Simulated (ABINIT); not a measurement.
Crystal: Cu3Pd.

```
Pd Cu
1.0
     3.69000    0.00000    0.00000
     0.00000    3.69000    0.00000
     0.00000    0.00000    3.69000
Pd Cu
1 3
Direct
  0.00000 0.00000 0.00000
  0.50000 0.50000 0.00000
  0.50000 0.00000 0.50000
  0.00000 0.50000 0.50000
```

Base run:

```yaml
Program: ABINIT 10.8.3 (patched build)
Functional: PBEsol
Potentials_or_basis: JTH PAW PBE v2.0
Cutoff: 844 eV
k_mesh: 7 × 7 × 7
Occupations: fermi-dirac, width 0.05 eV
Spin: no spin polarisation
```

Its results: band gap on the k mesh none (metal or under the smearing width); pressure -4.9 GPa.

Task: The run is repeated on the same cell with these changes: functional from PBEsol to AM05. What comes out?

Result: Band gap on the k mesh none (metal or under the smearing width); pressure -5.3 GPa.

Caveats: the PAW data sets were made with another functional, which shifts forces and pressure a little.

Wall time of the runs with 4 atoms in the input: PBEsol band structure, 7.4 min; AM05 band structure, 7.7 min. They ran on one thread of Arm Neoverse V2. Launch command: `abinit run.abi > log 2>&1`. Each time covers all that its run computed. The hosts were shared, so the times are rough.
